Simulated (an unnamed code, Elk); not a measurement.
**Band table of PbS**

```yaml
crystal:
  lattice:
    - [2.94050, -2.90000, 0.00000]
    - [2.94050, 2.90000, 0.00000]
    - [-1.08005, 0.00000, 11.70929]
  atoms:
    - { symbol: Pb, position: [0.77560, 0.77560, 0.63638] }
    - { symbol: Pb, position: [0.22440, 0.22440, 0.36362] }
    - { symbol: S, position: [0.26840, 0.26840, 0.59860] }
    - { symbol: S, position: [0.73160, 0.73160, 0.40140] }
```

Atoms are numbered in the order listed.

The cell is COD entry 2106944, as deposited and not checked against the literature; nothing was relaxed.

No spin–orbit coupling, which matters for the heavy atoms here.

These are results of Elk 11.2.3 with local patches, DFT, PBE, all-electron APW+lo, Dirac cores, scalar-relativistic bands, not measurements.

The runs use a Γ-centred 6×6×2 k mesh, Fermi–Dirac smearing of 0.0272 eV, R·Kmax = 8 on the mean sphere radius, lmax = 10, no spin polarisation; local orbitals for empty d or f shells were added to the species files; the unnamed code's LAPW agrees with Elk's plain run of this crystal within 0.15 eV in the gap (where the two part, Elk's levels and gaps are left out).

Path points, in fractions of the reciprocal vectors: Γ (0.000, 0.000, 0.000), C (-0.495, 0.495, 0.000), C2 (-0.505, -0.495, 0.000), Y2 (-0.500, -0.500, 0.000), M2 (-0.500, -0.500, 0.500), D (-0.516, -0.484, 0.500), D2 (-0.484, 0.484, 0.500), A (0.000, 0.000, 0.500). Levels in eV from the valence-band top; bands 3 to 28, counted from the lowest band of the run. The gap is 1.25 eV.

```
# k(1/Å) point b3 b4 b5 b6 b7 b8 b9 b10 b11 b12 b13 b14 b15 b16 b17 b18 b19 b20 b21 b22 b23 b24 b25 b26 b27 b28
0.000 Γ -16.19 -16.19 -16.16 -16.15 -16.14 -16.14 -16.13 -16.13 -12.81 -11.32 -7.08 -5.48 -3.22 -2.55 -2.41 -1.44 -1.32 0.00 1.38 3.01 5.00 5.20 5.43 5.45 6.32 6.56
0.067 - -16.19 -16.19 -16.16 -16.15 -16.14 -16.14 -16.13 -16.13 -12.79 -11.31 -7.11 -5.52 -3.22 -2.49 -2.43 -1.36 -1.34 -0.01 1.40 3.02 5.01 5.14 5.15 5.59 6.35 6.39
0.134 - -16.19 -16.19 -16.16 -16.15 -16.15 -16.14 -16.13 -16.13 -12.76 -11.30 -7.19 -5.64 -3.21 -2.50 -2.32 -1.39 -1.15 -0.06 1.46 3.06 4.68 5.02 5.03 5.63 6.02 6.44
0.201 - -16.19 -16.18 -16.16 -16.15 -16.15 -16.14 -16.14 -16.13 -12.70 -11.28 -7.31 -5.80 -3.18 -2.60 -2.05 -1.46 -0.87 -0.12 1.55 3.13 4.15 4.87 5.07 5.49 5.60 6.56
0.268 - -16.19 -16.18 -16.16 -16.16 -16.15 -16.14 -16.14 -16.13 -12.62 -11.25 -7.43 -6.00 -3.11 -2.74 -1.73 -1.57 -0.56 -0.21 1.68 3.21 3.62 4.74 4.86 5.12 5.53 6.67
0.335 - -16.18 -16.17 -16.16 -16.16 -16.16 -16.14 -16.14 -16.14 -12.51 -11.22 -7.55 -6.20 -3.02 -2.90 -1.70 -1.38 -0.32 -0.30 1.85 3.14 3.37 4.21 4.64 5.16 5.44 6.72
0.402 - -16.18 -16.17 -16.17 -16.16 -16.16 -16.14 -16.14 -16.14 -12.39 -11.19 -7.65 -6.40 -3.07 -2.90 -1.84 -1.08 -0.37 -0.26 2.03 2.93 3.49 3.62 4.58 5.19 5.33 6.72
0.469 - -16.17 -16.17 -16.16 -16.16 -16.16 -16.15 -16.14 -16.14 -12.24 -11.17 -7.71 -6.58 -3.25 -2.75 -1.99 -0.93 -0.46 -0.35 2.11 2.98 3.25 3.65 4.54 5.18 5.24 6.72
0.536 - -16.18 -16.17 -16.17 -16.15 -16.15 -16.15 -16.14 -16.14 -12.09 -11.14 -7.72 -6.74 -3.42 -2.59 -2.14 -0.95 -0.88 -0.29 2.01 3.21 3.28 3.84 4.53 5.14 5.20 6.76
0.604 - -16.18 -16.17 -16.17 -16.15 -16.15 -16.15 -16.14 -16.14 -11.92 -11.13 -7.69 -6.86 -3.59 -2.43 -2.29 -1.39 -1.04 -0.41 1.95 3.45 3.57 4.12 4.54 5.07 5.24 6.85
0.671 - -16.18 -16.18 -16.17 -16.16 -16.14 -16.14 -16.14 -16.14 -11.74 -11.12 -7.61 -6.95 -3.75 -2.43 -2.31 -1.88 -1.16 -0.76 2.09 3.58 3.96 4.46 4.56 4.98 5.41 6.96
0.738 - -16.18 -16.17 -16.17 -16.16 -16.14 -16.14 -16.13 -16.13 -11.57 -11.12 -7.48 -7.00 -3.89 -2.59 -2.56 -1.96 -1.28 -1.19 2.36 3.63 4.35 4.59 4.76 4.89 5.72 7.10
0.805 - -16.18 -16.17 -16.16 -16.16 -16.14 -16.14 -16.12 -16.12 -11.42 -11.12 -7.32 -7.02 -4.01 -3.08 -2.67 -1.81 -1.71 -1.34 2.70 3.64 4.62 4.68 4.80 4.93 6.11 7.11
0.872 - -16.18 -16.17 -16.16 -16.16 -16.14 -16.14 -16.12 -16.12 -11.28 -11.13 -7.15 -6.99 -4.10 -3.53 -2.76 -2.17 -1.67 -1.42 3.05 3.65 4.64 4.73 4.89 4.95 6.50 7.18
0.939 - -16.18 -16.17 -16.16 -16.16 -16.14 -16.14 -16.11 -16.11 -11.17 -11.14 -6.98 -6.95 -4.17 -3.90 -2.83 -2.54 -1.55 -1.48 3.39 3.67 4.66 4.68 4.87 4.95 6.86 7.40
1.006 - -16.18 -16.17 -16.16 -16.16 -16.14 -16.14 -16.11 -16.11 -11.14 -11.10 -6.90 -6.85 -4.22 -4.15 -2.87 -2.81 -1.52 -1.46 3.68 3.69 4.64 4.67 4.76 4.90 7.21 7.48
1.073 C -16.18 -16.18 -16.16 -16.16 -16.14 -16.14 -16.11 -16.11 -11.15 -11.07 -6.88 -6.79 -4.26 -4.24 -2.92 -2.89 -1.53 -1.43 3.71 3.82 4.63 4.68 4.71 4.84 7.47 7.48
1.142 - -16.18 -16.18 -16.16 -16.16 -16.14 -16.14 -16.11 -16.11 -11.16 -11.09 -6.91 -6.84 -4.19 -4.18 -2.85 -2.83 -1.54 -1.44 3.64 3.73 4.65 4.67 4.77 4.88 7.29 7.36
1.210 - -16.18 -16.17 -16.16 -16.16 -16.14 -16.14 -16.11 -16.11 -11.19 -11.12 -7.00 -6.93 -4.04 -4.03 -2.69 -2.68 -1.56 -1.47 3.48 3.56 4.63 4.64 4.92 5.00 7.05 7.14
1.279 - -16.18 -16.17 -16.16 -16.16 -16.14 -16.14 -16.12 -16.12 -11.23 -11.18 -7.12 -7.06 -3.83 -3.80 -2.45 -2.43 -1.59 -1.51 3.29 3.35 4.53 4.57 5.08 5.13 6.81 6.91
1.348 - -16.18 -16.17 -16.16 -16.16 -16.14 -16.14 -16.12 -16.12 -11.29 -11.24 -7.25 -7.20 -3.55 -3.51 -2.15 -2.10 -1.62 -1.56 3.08 3.13 4.37 4.42 5.19 5.22 6.55 6.66
1.416 - -16.18 -16.18 -16.16 -16.16 -16.14 -16.14 -16.13 -16.13 -11.35 -11.31 -7.39 -7.35 -3.23 -3.18 -1.79 -1.76 -1.63 -1.60 2.86 2.91 4.14 4.19 5.18 5.22 6.27 6.38
1.485 - -16.18 -16.18 -16.17 -16.16 -16.14 -16.14 -16.13 -16.13 -11.42 -11.38 -7.51 -7.48 -2.87 -2.81 -1.71 -1.66 -1.38 -1.30 2.63 2.68 3.87 3.91 5.04 5.08 5.99 6.12
1.553 - -16.18 -16.18 -16.17 -16.16 -16.14 -16.14 -16.13 -16.13 -11.48 -11.45 -7.62 -7.60 -2.49 -2.44 -1.73 -1.68 -0.98 -0.90 2.40 2.45 3.60 3.63 4.76 4.79 5.74 5.91
1.622 - -16.18 -16.18 -16.17 -16.17 -16.14 -16.14 -16.13 -16.13 -11.53 -11.51 -7.71 -7.69 -2.15 -2.10 -1.69 -1.64 -0.62 -0.55 2.18 2.25 3.38 3.41 4.37 4.40 5.56 5.76
1.691 - -16.18 -16.18 -16.17 -16.17 -16.14 -16.14 -16.13 -16.13 -11.57 -11.55 -7.77 -7.76 -1.97 -1.95 -1.49 -1.42 -0.39 -0.32 2.04 2.11 3.22 3.26 3.95 3.97 5.44 5.66
1.759 - -16.18 -16.18 -16.17 -16.17 -16.14 -16.14 -16.14 -16.13 -11.59 -11.58 -7.81 -7.80 -1.93 -1.92 -1.18 -1.13 -0.33 -0.28 2.04 2.10 3.13 3.20 3.56 3.59 5.38 5.60
1.828 - -16.18 -16.18 -16.17 -16.17 -16.14 -16.14 -16.14 -16.13 -11.60 -11.60 -7.82 -7.82 -1.93 -1.92 -1.00 -1.00 -0.34 -0.34 2.10 2.10 3.17 3.17 3.37 3.41 5.36 5.58
1.897 - -16.18 -16.18 -16.17 -16.17 -16.14 -16.14 -16.14 -16.13 -11.59 -11.58 -7.81 -7.80 -1.93 -1.92 -1.18 -1.13 -0.33 -0.28 2.04 2.10 3.13 3.20 3.56 3.59 5.38 5.60
1.965 - -16.18 -16.18 -16.17 -16.17 -16.14 -16.14 -16.13 -16.13 -11.57 -11.55 -7.77 -7.76 -1.97 -1.95 -1.49 -1.42 -0.39 -0.32 2.04 2.11 3.22 3.26 3.95 3.97 5.44 5.66
2.034 - -16.18 -16.18 -16.17 -16.17 -16.14 -16.14 -16.13 -16.13 -11.53 -11.51 -7.71 -7.69 -2.15 -2.10 -1.69 -1.64 -0.62 -0.55 2.18 2.25 3.38 3.41 4.37 4.40 5.56 5.76
2.103 - -16.18 -16.18 -16.17 -16.16 -16.14 -16.14 -16.13 -16.13 -11.48 -11.45 -7.62 -7.60 -2.49 -2.44 -1.73 -1.68 -0.98 -0.90 2.40 2.45 3.60 3.63 4.76 4.79 5.74 5.91
2.171 - -16.18 -16.18 -16.17 -16.16 -16.14 -16.14 -16.13 -16.13 -11.42 -11.38 -7.51 -7.48 -2.87 -2.81 -1.71 -1.66 -1.38 -1.30 2.63 2.68 3.87 3.91 5.04 5.08 5.99 6.12
2.240 - -16.18 -16.18 -16.16 -16.16 -16.14 -16.14 -16.13 -16.13 -11.35 -11.31 -7.39 -7.35 -3.23 -3.18 -1.79 -1.76 -1.63 -1.60 2.86 2.91 4.14 4.19 5.18 5.22 6.27 6.38
2.308 - -16.18 -16.17 -16.16 -16.16 -16.14 -16.14 -16.12 -16.12 -11.29 -11.24 -7.25 -7.20 -3.55 -3.51 -2.15 -2.10 -1.62 -1.56 3.08 3.13 4.37 4.42 5.19 5.22 6.55 6.66
2.377 - -16.18 -16.17 -16.16 -16.16 -16.14 -16.14 -16.12 -16.12 -11.23 -11.18 -7.12 -7.06 -3.83 -3.80 -2.45 -2.43 -1.59 -1.51 3.29 3.35 4.53 4.57 5.08 5.13 6.81 6.91
2.446 - -16.18 -16.17 -16.16 -16.16 -16.14 -16.14 -16.11 -16.11 -11.19 -11.12 -7.00 -6.93 -4.04 -4.03 -2.69 -2.68 -1.56 -1.47 3.48 3.56 4.63 4.64 4.92 5.00 7.05 7.14
2.514 - -16.18 -16.18 -16.16 -16.16 -16.14 -16.14 -16.11 -16.11 -11.16 -11.09 -6.91 -6.84 -4.19 -4.18 -2.85 -2.83 -1.54 -1.44 3.64 3.73 4.65 4.67 4.77 4.88 7.29 7.36
2.583 C2 -16.18 -16.18 -16.16 -16.16 -16.14 -16.14 -16.11 -16.11 -11.15 -11.07 -6.88 -6.79 -4.26 -4.24 -2.92 -2.89 -1.53 -1.43 3.71 3.82 4.63 4.68 4.71 4.84 7.47 7.48
2.593 Y2 -16.18 -16.18 -16.16 -16.16 -16.14 -16.14 -16.11 -16.11 -11.15 -11.07 -6.88 -6.79 -4.26 -4.24 -2.92 -2.89 -1.53 -1.43 3.71 3.83 4.63 4.68 4.70 4.84 7.47 7.49
2.660 - -16.18 -16.18 -16.16 -16.16 -16.14 -16.14 -16.11 -16.11 -11.17 -11.07 -6.92 -6.81 -4.25 -4.16 -2.91 -2.81 -1.56 -1.42 3.60 3.81 4.67 4.72 4.72 4.83 7.22 7.48
2.728 - -16.18 -16.17 -16.16 -16.16 -16.14 -16.13 -16.11 -16.11 -11.23 -11.07 -7.02 -6.85 -4.21 -3.93 -2.87 -2.58 -1.63 -1.39 3.33 3.77 4.75 4.78 4.79 4.83 6.85 7.30
2.795 - -16.18 -16.17 -16.16 -16.16 -16.14 -16.13 -16.12 -16.12 -11.33 -11.07 -7.16 -6.88 -4.14 -3.60 -2.81 -2.24 -1.74 -1.34 3.00 3.74 4.74 4.80 4.81 4.88 6.49 7.09
2.862 - -16.18 -16.17 -16.17 -16.16 -16.14 -16.13 -16.12 -16.12 -11.46 -11.06 -7.32 -6.90 -4.05 -3.17 -2.72 -1.88 -1.81 -1.27 2.66 3.71 4.56 4.79 4.88 4.89 6.11 7.01
2.929 - -16.18 -16.17 -16.17 -16.16 -16.15 -16.13 -16.13 -16.13 -11.61 -11.07 -7.46 -6.89 -3.94 -2.70 -2.62 -2.02 -1.35 -1.18 2.33 3.67 4.25 4.74 4.78 4.97 5.74 7.11
2.996 - -16.17 -16.17 -16.17 -16.16 -16.15 -16.14 -16.14 -16.13 -11.77 -11.08 -7.57 -6.84 -3.81 -2.50 -2.36 -2.01 -1.08 -0.89 2.05 3.60 3.88 4.46 4.76 5.07 5.45 7.08
3.063 - -16.17 -16.17 -16.17 -16.16 -16.15 -16.15 -16.14 -16.13 -11.94 -11.09 -7.64 -6.76 -3.67 -2.45 -2.37 -1.55 -0.98 -0.53 1.88 3.43 3.51 4.14 4.75 5.17 5.28 6.93
3.130 - -16.17 -16.17 -16.17 -16.16 -16.15 -16.15 -16.15 -16.13 -12.10 -11.12 -7.67 -6.64 -3.51 -2.61 -2.23 -1.04 -0.90 -0.35 1.90 3.18 3.22 3.87 4.75 5.23 5.26 6.81
3.197 - -16.17 -16.17 -16.17 -16.16 -16.16 -16.15 -16.15 -16.13 -12.26 -11.15 -7.66 -6.49 -3.34 -2.77 -2.08 -0.89 -0.62 -0.35 2.01 2.94 3.13 3.68 4.76 5.26 5.31 6.73
3.264 - -16.17 -16.17 -16.17 -16.16 -16.16 -16.15 -16.15 -16.13 -12.40 -11.18 -7.60 -6.32 -3.17 -2.90 -1.94 -1.04 -0.37 -0.35 1.97 2.86 3.43 3.51 4.80 5.32 5.33 6.70
3.331 - -16.18 -16.17 -16.16 -16.16 -16.16 -16.15 -16.14 -16.13 -12.52 -11.22 -7.51 -6.14 -3.02 -3.01 -1.80 -1.32 -0.36 -0.28 1.83 3.03 3.37 3.98 4.87 5.28 5.42 6.70
3.398 - -16.19 -16.18 -16.16 -16.16 -16.16 -16.14 -16.14 -16.13 -12.62 -11.25 -7.40 -5.95 -3.11 -2.86 -1.68 -1.65 -0.55 -0.19 1.67 3.22 3.46 4.61 4.97 5.22 5.50 6.70
3.465 - -16.19 -16.18 -16.16 -16.16 -16.15 -16.14 -16.14 -16.13 -12.70 -11.28 -7.28 -5.77 -3.17 -2.73 -1.95 -1.58 -0.81 -0.11 1.54 3.13 3.97 5.10 5.14 5.23 5.56 6.67
3.532 - -16.19 -16.19 -16.16 -16.15 -16.15 -16.14 -16.14 -16.13 -12.76 -11.30 -7.18 -5.62 -3.21 -2.63 -2.19 -1.50 -1.07 -0.05 1.45 3.06 4.50 5.06 5.25 5.57 5.77 6.62
3.599 - -16.19 -16.19 -16.16 -16.15 -16.15 -16.14 -16.13 -16.13 -12.79 -11.31 -7.11 -5.52 -3.22 -2.57 -2.35 -1.45 -1.25 -0.01 1.40 3.02 4.96 5.01 5.39 5.52 6.16 6.58
3.666 Γ -16.19 -16.19 -16.16 -16.15 -16.14 -16.14 -16.13 -16.13 -12.81 -11.32 -7.08 -5.48 -3.22 -2.55 -2.41 -1.44 -1.32 0.00 1.38 3.01 5.00 5.20 5.43 5.45 6.32 6.56
3.734 - -16.19 -16.19 -16.16 -16.15 -16.15 -16.14 -16.14 -16.13 -12.79 -11.31 -7.11 -5.52 -3.22 -2.57 -2.35 -1.45 -1.25 -0.01 1.40 3.02 4.96 5.01 5.39 5.52 6.16 6.58
3.802 - -16.19 -16.19 -16.16 -16.15 -16.15 -16.14 -16.14 -16.13 -12.76 -11.30 -7.18 -5.62 -3.21 -2.63 -2.19 -1.50 -1.07 -0.05 1.45 3.07 4.50 5.06 5.25 5.56 5.78 6.62
3.869 - -16.19 -16.18 -16.16 -16.16 -16.15 -16.14 -16.14 -16.13 -12.70 -11.28 -7.28 -5.77 -3.17 -2.73 -1.95 -1.58 -0.81 -0.11 1.54 3.14 3.97 5.10 5.14 5.23 5.54 6.67
3.937 - -16.19 -16.18 -16.16 -16.16 -16.16 -16.14 -16.14 -16.13 -12.62 -11.25 -7.40 -5.95 -3.11 -2.86 -1.68 -1.65 -0.55 -0.19 1.66 3.23 3.47 4.61 4.97 5.22 5.47 6.70
4.004 - -16.18 -16.17 -16.16 -16.16 -16.16 -16.15 -16.14 -16.13 -12.52 -11.22 -7.51 -6.14 -3.02 -3.01 -1.80 -1.32 -0.36 -0.28 1.82 3.03 3.40 3.98 4.87 5.29 5.39 6.71
4.072 - -16.17 -16.17 -16.17 -16.16 -16.16 -16.15 -16.15 -16.13 -12.40 -11.18 -7.60 -6.32 -3.17 -2.90 -1.94 -1.04 -0.37 -0.35 1.96 2.86 3.43 3.55 4.80 5.30 5.33 6.71
4.140 - -16.17 -16.17 -16.17 -16.16 -16.16 -16.15 -16.15 -16.13 -12.26 -11.15 -7.66 -6.49 -3.34 -2.77 -2.08 -0.89 -0.62 -0.35 2.00 2.94 3.13 3.71 4.76 5.24 5.32 6.74
4.207 - -16.17 -16.17 -16.17 -16.16 -16.15 -16.15 -16.15 -16.13 -12.10 -11.12 -7.67 -6.64 -3.51 -2.61 -2.23 -1.04 -0.90 -0.36 1.89 3.17 3.22 3.91 4.74 5.23 5.27 6.82
4.275 - -16.17 -16.17 -16.17 -16.16 -16.15 -16.15 -16.14 -16.13 -11.94 -11.09 -7.64 -6.76 -3.67 -2.45 -2.37 -1.55 -0.98 -0.53 1.88 3.44 3.52 4.14 4.74 5.19 5.31 6.94
4.342 - -16.17 -16.17 -16.17 -16.16 -16.15 -16.14 -16.14 -16.13 -11.77 -11.08 -7.57 -6.84 -3.81 -2.50 -2.36 -2.01 -1.08 -0.89 2.04 3.62 3.87 4.45 4.74 5.10 5.50 7.02
4.410 - -16.18 -16.17 -16.17 -16.16 -16.15 -16.13 -16.13 -16.13 -11.61 -11.07 -7.46 -6.89 -3.94 -2.70 -2.62 -2.02 -1.35 -1.18 2.32 3.69 4.24 4.73 4.76 5.00 5.80 7.01
4.478 - -16.18 -16.17 -16.17 -16.16 -16.14 -16.13 -16.12 -16.12 -11.46 -11.06 -7.32 -6.90 -4.05 -3.17 -2.72 -1.88 -1.81 -1.27 2.65 3.71 4.56 4.77 4.88 4.91 6.16 6.98
4.545 - -16.18 -16.17 -16.16 -16.16 -16.14 -16.13 -16.12 -16.12 -11.33 -11.07 -7.16 -6.88 -4.14 -3.60 -2.81 -2.24 -1.74 -1.33 2.99 3.73 4.74 4.78 4.84 4.89 6.53 7.09
4.613 - -16.18 -16.17 -16.16 -16.16 -16.14 -16.13 -16.11 -16.11 -11.23 -11.07 -7.02 -6.85 -4.21 -3.93 -2.87 -2.58 -1.63 -1.39 3.32 3.76 4.78 4.79 4.79 4.80 6.91 7.30
4.680 - -16.18 -16.18 -16.16 -16.16 -16.14 -16.14 -16.11 -16.11 -11.17 -11.07 -6.92 -6.81 -4.25 -4.16 -2.91 -2.81 -1.56 -1.42 3.59 3.79 4.69 4.72 4.76 4.80 7.30 7.49
4.748 M2 -16.18 -16.18 -16.16 -16.16 -16.14 -16.14 -16.11 -16.11 -11.15 -11.07 -6.88 -6.79 -4.26 -4.24 -2.92 -2.89 -1.53 -1.43 3.70 3.80 4.64 4.66 4.75 4.80 7.55 7.57
4.783 D -16.18 -16.18 -16.16 -16.16 -16.14 -16.14 -16.11 -16.11 -11.15 -11.08 -6.88 -6.80 -4.24 -4.23 -2.89 -2.88 -1.53 -1.44 3.70 3.77 4.65 4.66 4.76 4.82 7.55 7.55
4.853 - -16.18 -16.18 -16.16 -16.16 -16.14 -16.14 -16.11 -16.11 -11.16 -11.10 -6.93 -6.87 -4.17 -4.13 -2.82 -2.78 -1.53 -1.46 3.62 3.63 4.66 4.67 4.84 4.90 7.33 7.47
4.923 - -16.18 -16.17 -16.16 -16.16 -16.14 -16.14 -16.11 -16.11 -11.19 -11.15 -7.02 -6.98 -4.01 -3.93 -2.65 -2.57 -1.55 -1.50 3.42 3.46 4.62 4.65 5.00 5.02 7.06 7.23
4.994 - -16.18 -16.17 -16.16 -16.16 -16.14 -16.14 -16.12 -16.12 -11.24 -11.21 -7.15 -7.12 -3.78 -3.67 -2.39 -2.29 -1.58 -1.55 3.20 3.25 4.51 4.56 5.14 5.16 6.80 6.97
5.064 - -16.18 -16.18 -16.16 -16.16 -16.14 -16.14 -16.12 -16.12 -11.30 -11.28 -7.29 -7.27 -3.48 -3.36 -2.06 -1.94 -1.61 -1.60 2.97 3.03 4.33 4.38 5.19 5.23 6.56 6.75
5.134 - -16.18 -16.18 -16.16 -16.16 -16.14 -16.14 -16.13 -16.13 -11.36 -11.35 -7.42 -7.41 -3.13 -3.01 -1.69 -1.68 -1.62 -1.51 2.75 2.80 4.08 4.12 5.11 5.16 6.32 6.57
5.205 - -16.18 -16.18 -16.17 -16.16 -16.14 -16.14 -16.13 -16.13 -11.43 -11.42 -7.55 -7.54 -2.75 -2.64 -1.70 -1.69 -1.24 -1.12 2.53 2.55 3.79 3.82 4.89 4.94 6.09 6.41
5.275 - -16.18 -16.18 -16.17 -16.17 -16.14 -16.14 -16.13 -16.13 -11.49 -11.49 -7.65 -7.65 -2.36 -2.27 -1.71 -1.69 -0.84 -0.73 2.31 2.32 3.52 3.55 4.55 4.59 5.90 6.28
5.345 - -16.18 -16.18 -16.17 -16.17 -16.14 -16.14 -16.13 -16.13 -11.54 -11.54 -7.73 -7.73 -2.05 -2.01 -1.63 -1.56 -0.50 -0.42 2.10 2.15 3.30 3.34 4.14 4.17 5.76 6.18
5.415 - -16.18 -16.18 -16.17 -16.17 -16.14 -16.14 -16.14 -16.13 -11.57 -11.57 -7.79 -7.79 -1.94 -1.94 -1.35 -1.28 -0.34 -0.28 2.01 2.09 3.16 3.22 3.72 3.74 5.67 6.11
5.486 - -16.18 -16.18 -16.17 -16.17 -16.14 -16.14 -16.14 -16.13 -11.59 -11.59 -7.82 -7.82 -1.93 -1.92 -1.06 -1.03 -0.34 -0.31 2.06 2.10 3.13 3.19 3.38 3.43 5.63 6.08
5.556 - -16.18 -16.18 -16.17 -16.17 -16.14 -16.14 -16.14 -16.13 -11.59 -11.59 -7.82 -7.82 -1.93 -1.92 -1.06 -1.03 -0.34 -0.31 2.06 2.10 3.13 3.19 3.38 3.43 5.63 6.08
5.626 - -16.18 -16.18 -16.17 -16.17 -16.14 -16.14 -16.14 -16.13 -11.57 -11.57 -7.79 -7.79 -1.94 -1.94 -1.35 -1.28 -0.34 -0.28 2.01 2.09 3.16 3.22 3.72 3.74 5.67 6.11
5.697 - -16.18 -16.18 -16.17 -16.17 -16.14 -16.14 -16.13 -16.13 -11.54 -11.54 -7.73 -7.73 -2.05 -2.01 -1.63 -1.56 -0.50 -0.42 2.10 2.15 3.30 3.34 4.14 4.17 5.76 6.18
5.767 - -16.18 -16.18 -16.17 -16.17 -16.14 -16.14 -16.13 -16.13 -11.49 -11.49 -7.65 -7.65 -2.36 -2.27 -1.71 -1.69 -0.84 -0.73 2.31 2.32 3.52 3.55 4.55 4.59 5.90 6.28
5.837 - -16.18 -16.18 -16.17 -16.16 -16.14 -16.14 -16.13 -16.13 -11.43 -11.42 -7.55 -7.54 -2.75 -2.64 -1.70 -1.69 -1.24 -1.12 2.53 2.55 3.79 3.82 4.89 4.94 6.09 6.41
5.908 - -16.18 -16.18 -16.16 -16.16 -16.14 -16.14 -16.13 -16.13 -11.36 -11.35 -7.42 -7.41 -3.13 -3.01 -1.69 -1.68 -1.62 -1.51 2.75 2.80 4.08 4.12 5.11 5.16 6.32 6.57
5.978 - -16.18 -16.18 -16.16 -16.16 -16.14 -16.14 -16.12 -16.12 -11.30 -11.28 -7.29 -7.27 -3.48 -3.36 -2.06 -1.94 -1.61 -1.60 2.97 3.03 4.33 4.38 5.19 5.23 6.56 6.75
6.048 - -16.18 -16.17 -16.16 -16.16 -16.14 -16.14 -16.12 -16.12 -11.24 -11.21 -7.15 -7.12 -3.78 -3.67 -2.39 -2.29 -1.58 -1.55 3.20 3.25 4.51 4.56 5.14 5.16 6.80 6.97
6.118 - -16.18 -16.17 -16.16 -16.16 -16.14 -16.14 -16.11 -16.11 -11.19 -11.15 -7.02 -6.98 -4.01 -3.93 -2.65 -2.57 -1.55 -1.50 3.42 3.46 4.62 4.65 5.00 5.02 7.06 7.23
6.189 - -16.18 -16.18 -16.16 -16.16 -16.14 -16.14 -16.11 -16.11 -11.16 -11.10 -6.93 -6.87 -4.17 -4.13 -2.82 -2.78 -1.53 -1.46 3.62 3.63 4.66 4.67 4.84 4.90 7.33 7.47
6.259 D2 -16.18 -16.18 -16.16 -16.16 -16.14 -16.14 -16.11 -16.11 -11.15 -11.08 -6.88 -6.80 -4.24 -4.23 -2.89 -2.88 -1.53 -1.44 3.70 3.77 4.65 4.66 4.76 4.82 7.55 7.55
6.325 - -16.18 -16.18 -16.16 -16.16 -16.14 -16.14 -16.11 -16.11 -11.14 -11.12 -6.92 -6.89 -4.21 -4.08 -2.86 -2.73 -1.51 -1.49 3.56 3.69 4.66 4.67 4.84 4.90 7.26 7.51
6.390 - -16.18 -16.17 -16.16 -16.16 -16.14 -16.14 -16.12 -16.11 -11.20 -11.14 -7.03 -6.96 -4.15 -3.79 -2.81 -2.43 -1.58 -1.47 3.25 3.68 4.64 4.71 4.94 4.95 6.87 7.32
6.456 - -16.18 -16.17 -16.16 -16.16 -16.14 -16.14 -16.12 -16.12 -11.32 -11.13 -7.20 -7.00 -4.08 -3.40 -2.74 -2.04 -1.71 -1.40 2.90 3.68 4.62 4.77 4.84 5.01 6.52 7.12
6.521 - -16.18 -16.17 -16.16 -16.16 -16.14 -16.14 -16.13 -16.12 -11.46 -11.12 -7.37 -7.02 -3.97 -2.94 -2.64 -1.86 -1.58 -1.32 2.56 3.69 4.58 4.60 4.84 4.94 6.22 6.93
6.587 - -16.18 -16.17 -16.17 -16.16 -16.14 -16.14 -16.13 -16.13 -11.62 -11.12 -7.52 -7.00 -3.85 -2.53 -2.48 -1.98 -1.24 -1.09 2.24 3.71 4.21 4.58 4.70 4.93 5.96 6.71
6.652 - -16.18 -16.17 -16.17 -16.15 -16.14 -16.14 -16.14 -16.14 -11.78 -11.12 -7.63 -6.94 -3.71 -2.40 -2.32 -1.78 -1.13 -0.66 1.99 3.68 3.81 4.39 4.55 5.02 5.71 6.51
6.718 - -16.18 -16.17 -16.17 -16.15 -16.15 -16.15 -16.14 -16.14 -11.95 -11.13 -7.70 -6.84 -3.56 -2.46 -2.26 -1.28 -1.02 -0.37 1.89 3.44 3.51 4.16 4.53 5.10 5.47 6.37
6.783 - -16.18 -16.17 -16.17 -16.16 -16.15 -16.15 -16.14 -16.14 -12.12 -11.15 -7.73 -6.71 -3.39 -2.62 -2.11 -0.94 -0.79 -0.30 1.96 3.20 3.21 4.09 4.53 5.16 5.24 6.29
6.849 - -16.17 -16.17 -16.16 -16.16 -16.16 -16.14 -16.14 -16.14 -12.27 -11.17 -7.70 -6.56 -3.22 -2.78 -1.96 -0.94 -0.42 -0.36 2.00 2.97 3.27 4.07 4.55 5.04 5.19 6.29
6.914 - -16.18 -16.17 -16.17 -16.16 -16.16 -16.14 -16.14 -16.14 -12.41 -11.20 -7.64 -6.37 -3.05 -2.91 -1.82 -1.12 -0.36 -0.25 1.88 2.95 3.70 4.05 4.58 4.86 5.19 6.36
6.980 - -16.18 -16.17 -16.16 -16.16 -16.16 -16.14 -16.14 -16.14 -12.53 -11.23 -7.54 -6.18 -3.03 -2.88 -1.68 -1.42 -0.34 -0.29 1.70 3.18 4.03 4.27 4.65 4.73 5.16 6.46
7.045 - -16.19 -16.18 -16.16 -16.16 -16.15 -16.14 -16.14 -16.13 -12.63 -11.26 -7.42 -5.98 -3.12 -2.73 -1.76 -1.56 -0.58 -0.20 1.54 3.56 4.07 4.55 4.75 4.98 5.11 6.58
7.111 - -16.19 -16.18 -16.16 -16.15 -16.15 -16.14 -16.14 -16.13 -12.70 -11.28 -7.30 -5.79 -3.18 -2.60 -2.07 -1.46 -0.89 -0.12 1.41 3.77 4.36 4.47 4.88 5.07 5.58 6.56
7.176 - -16.19 -16.19 -16.16 -16.15 -16.15 -16.14 -16.13 -16.13 -12.76 -11.30 -7.19 -5.63 -3.21 -2.50 -2.33 -1.38 -1.17 -0.05 1.32 3.80 4.41 4.84 5.02 5.03 6.09 6.44
7.242 - -16.19 -16.19 -16.16 -16.15 -16.14 -16.14 -16.13 -16.13 -12.79 -11.31 -7.11 -5.52 -3.22 -2.49 -2.43 -1.36 -1.34 -0.01 1.26 3.79 4.38 5.01 5.15 5.27 6.35 6.44
7.308 A -16.19 -16.19 -16.16 -16.15 -16.14 -16.14 -16.13 -16.13 -12.81 -11.32 -7.08 -5.48 -3.22 -2.55 -2.41 -1.44 -1.32 0.00 1.25 3.79 4.37 5.00 5.20 5.45 6.32 6.56
```

Wall time of the runs with 4 atoms in the input: unnamed code, 5.1 min. They ran on one thread of Arm Neoverse V2. The hosts were shared, so the times are rough. The unnamed code was a development build.
